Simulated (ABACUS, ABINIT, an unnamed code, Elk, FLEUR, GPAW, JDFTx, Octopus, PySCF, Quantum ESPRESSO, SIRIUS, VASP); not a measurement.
# CuI: programs and potentials compared

```
CELL_PARAMETERS angstrom
0.00000 3.03150 3.03150
3.03150 0.00000 3.03150
3.03150 3.03150 0.00000
ATOMIC_POSITIONS crystal
I 0.00000 0.00000 0.00000
Cu 0.75000 0.75000 0.75000
```

Alike in all runs: functional PBEsol; k mesh 8 × 8 × 8; occupations fermi-dirac, width 0.05 eV; no spin polarisation; no spin-orbit coupling. Pressure is positive in compression and, in plane waves, holds the error of the finite cutoff.

```
                                        program and potentials  plane-wave cutoff (eV)                                                                                notes  band gap (eV)  pressure (GPa)
       PySCF, DZVP-MOLOPT-SR/GTH-PBE (potentials made for PBE)                       -        atomic basis; potentials made for PBE; 9 valence electrons an atom on average           0.98               -
JDFTx, PseudoDojo-SR-PBEsol-0.4.1-standard with smoothed tails                    1252                                              13 valence electrons an atom on average           0.98           -2.41
                         Elk, all-electron APW+lo, large basis                       -                                                                                    -           1.01               -
               ABINIT, PseudoDojo NC SR PBEsol v0.4.1 standard                    1252                                              13 valence electrons an atom on average           0.98           -2.41
   ABACUS, PseudoDojo NC SR 0.4.1 PBEsol standard, plane waves                    1252                                              13 valence electrons an atom on average           0.98           -2.39
SIRIUS, PseudoDojo 0.4.1 PBEsol standard (scalar relativistic)                    1254                                              13 valence electrons an atom on average           0.98           -2.41
                                    FLEUR, all-electron, FLAPW                       -                                                                                    -           1.00               -
           Octopus, pseudodojo_pbesol (PseudoDojo 0.4, PBEsol)                       -                                              13 valence electrons an atom on average           0.98               -
             GPAW, PAW data sets generated for this functional                     600  9 valence electrons an atom on average; this data set often lies off other programs           1.03           -1.93
               unnamed, all-electron LAPW, scalar-relativistic                       -                                                                                    -           1.01           -2.58
                             Quantum ESPRESSO, GBRV 1.5 PBEsol                     762                                              13 valence electrons an atom on average           1.00           -2.69
                             VASP, PBE PAW files Cu, I, 520 eV                     520                      potentials made for PBE; 9 valence electrons an atom on average           1.03           -2.51
```

The band gap spans 0.98 (JDFTx, PseudoDojo-SR-PBEsol-0.4.1-standard with smoothed tails) to 1.03 eV (VASP, PBE PAW files Cu, I, 520 eV), with all-electron results at 1.00 to 1.01. The pressure spans -2.69 (Quantum ESPRESSO, GBRV 1.5 PBEsol) to -1.93 GPa (GPAW, PAW data sets generated for this functional), with all-electron results at -2.58. Spin-orbit coupling, left out here, moves the band edges of heavy atoms. Rows in atomic bases carry the error of their basis and grid, which can be large.

The functional is the same throughout but for its coding, so the spread measures potentials, basis and numerics; runs on potential files found faulty are left out.

Time and hardware:

|  | PySCF | JDFTx | Elk | ABINIT | ABACUS | SIRIUS | FLEUR | Octopus | GPAW | unnamed code | Quantum ESPRESSO | VASP |
| --- | --- | --- | --- | --- | --- | --- | --- | --- | --- | --- | --- | --- |
| wall time | - | - | - | - | - | - | - | - | - | 16 s | - | - |
| run on | 4 threads | 1 thread | 4 threads | 4 cores (one MPI rank each) | 4 cores (one MPI rank each) | 1 thread | 1 thread | 1 thread | 1 thread | 1 thread | 2 cores (one MPI rank each) | 1 core |
| processor | Intel Xeon at 2.5 GHz (Skylake/Cascade Lake) | Arm Neoverse V2 | AMD EPYC 7571 | Intel Xeon Platinum 8375C (Ice Lake) | Intel Xeon Platinum 8259CL (Skylake/Cascade Lake) | Intel Xeon 6975P-C (Granite Rapids) | Intel Xeon Platinum 8375C (Ice Lake) | Arm Neoverse V2 | Arm Neoverse V1 | Intel Xeon Platinum 8375C (Ice Lake) | Arm Neoverse V2 | Intel Xeon Platinum 8488C (Sapphire Rapids) |
| launch command | `OMP_NUM_THREADS=4 python -u run.py > log` | `jdftx -c 1 -i CuI.in -o CuI.out` | `OMP_NUM_THREADS=4 elk` | `mpirun --bind-to none -np 4 abinit run.abi > log 2>&1` | `OMP_NUM_THREADS=1 mpirun -np 4 abacus > log` | several commands | `inpgen -f crystal.txt -profile fastHighL; fleur_MPI` | `OMP_NUM_THREADS=1 octopus > out.log` | `gpaw-setup -f PBEsol Cu I; OMP_NUM_THREADS=1 python run.py` | `dft run input.yaml --threads 1 --pin off --max-ram 3072MiB --backend cpu --events-out ev --progress --plain --runs-dir out` | several commands | `mpirun -np 1 vasp_std > vasp.out` |

Each run was timed once on a host shared with other jobs, which can slow it. A run may also have computed things that aren't shown. The unnamed code was a development build. Quantum ESPRESSO was version 7.5.
